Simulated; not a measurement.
## RbH (Fm-3m): elasticity against pressure

```yaml
crystal:
  lattice:
    - [0.00000, 2.96195, 2.96195]
    - [2.96195, 0.00000, 2.96195]
    - [2.96195, 2.96195, 0.00000]
  atoms:
    - { symbol: Rb, position: [0.00000, 0.00000, 0.00000] }
    - { symbol: H, position: [0.50000, 0.50000, 0.50000] }
```

This is the zero-pressure cell. At each pressure cell and atoms are relaxed in this structure, and the constants are slopes of the stress at strains of ±0.005 with relaxed ions (the coefficients that govern stability under load). Level: PBEsol, PAW on the program's default frozen-core files (fitted under PBE), scalar-relativistic; k mesh 8×8×8, strains of ±0.005, fixed occupations, cutoff 420 eV. P is the pressure of the relaxed cell, less that of this one.

```csv
P (GPa),V/V₀,C11 (GPa),C12 (GPa),C44 (GPa)
0.00,1.0000,28.3,4.6,7.7
1.01,0.9320,37.5,5.5,7.3
1.96,0.8835,46.0,6.4,7.0
3.98,0.8085,63.0,7.9,5.9
6.98,0.7334,87.2,9.8,4.2
9.94,?,?,?,?
14.94,0.6175,148.0,13.8,-0.4
```

Question: Does the bulk modulus from the constants agree with the pressure-volume curve?

Answer: A third-order Birch-Murnaghan fit to the volumes shown (F against f, f = [(V₀/V)^(2/3) − 1]/2) gives B₀ = 12.5 GPa and B′ = 3.8. Its −V dP/dV stands beside (C11 + 2C12)/3:

```csv
P (GPa),from P(V),from the constants
0.00,12.5,12.5
1.01,16.2,16.2
1.96,19.5,19.6
3.98,26.2,26.3
6.98,35.6,35.6
14.94,59.0,58.5
```

Question: What are the pressure derivatives at zero pressure?

Answer: Slopes at V₀ of quadratic fits in −ln(V/V₀) through the first four rows shown, divided by B₀: dC11/dP = 9.2, dC12/dP = 1.0, dC44/dP = -0.2. The mean slopes up to 2.0 GPa are 9.0, 0.9, -0.4; curvature and scatter of the constants part the two. The combination (dC11/dP + 2 dC12/dP)/3 = 3.7 stands against B′.

Question: Fill the row at 9.94 GPa.

Answer: Cubic fits in −ln(V/V₀) through all rows shown give C11 = 110.5, C12 = 11.5, C44 = 2.5 GPa. Computed: V/V₀ = 0.6809, C11 (GPa) = 110.2, C12 (GPa) = 11.5, C44 (GPa) = 2.5.

Question: Does a shear stiffness soften?

Answer: C44 goes from 7.7 to -0.4 GPa; (C11 − C12)/2 goes from 11.8 to 67.1 GPa. The lattice turns mechanically unstable between 9.9 and 14.9 GPa, where the matrix gains a negative eigenvalue.

Keep in mind: no other phase was computed; many crystals of this kind change structure within this range, and rows or crossings beyond such a change describe a metastable lattice; frozen-core PAW files fitted under PBE, their cores solved anew for the functional of the run; phonons weren't checked at these pressures.

Wall time of the runs with 2 atoms in the input: PBEsol relaxation (7 runs), 2.1 to 5.8 s each; PBEsol elastic-constant run (7 runs), 3.9 to 5.9 s each. They ran on one thread of Intel Xeon Platinum 8488C (Sapphire Rapids). Launch command: `dft run input.yaml --threads 1 --pin off --max-ram 3072MiB --backend cpu --events-out ev --progress --plain --runs-dir out`. This isn't a like-for-like benchmark. The hosts were shared, and the program was a development build.
